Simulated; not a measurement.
**InRh: the effect of functional**

InRh:

```
In Rh
1.0
     3.19600    0.00000    0.00000
     0.00000    3.19600    0.00000
     0.00000    0.00000    3.19600
In Rh
1 1
Direct
  0.50000 0.50000 0.50000
  0.00000 0.00000 0.00000
```

Alike in all runs:

| Property | Result |
| --- | --- |
| Program | unnamed code |
| Task | band structure |
| Potentials or basis | all-electron LAPW, scalar-relativistic |
| Cutoff | 263 eV (chosen from the basis error) |
| Basis error allowed | 0.001 eV/atom |
| k mesh | 8 × 8 × 8 |
| Occupations | fermi-dirac, width 0.05 eV |
| Spin | no spin polarisation |

Q: One run gave: pressure -5.8 GPa. Which functional did it use?
A. r2SCAN
B. PBEsol
C. LDA

A: C.

```csv
functional,pressure (GPa)
PBEsol,-1.1
LDA,-5.8
r2SCAN,1.4
```

Cost: 3 timed runs behind this (inputs of 2 atoms) needed 14 to 26 s of wall time each, on one thread of Intel Xeon Platinum 8375C (Ice Lake) or Intel Xeon at 2.7 GHz. The hosts were shared with other jobs. The program was a development build.
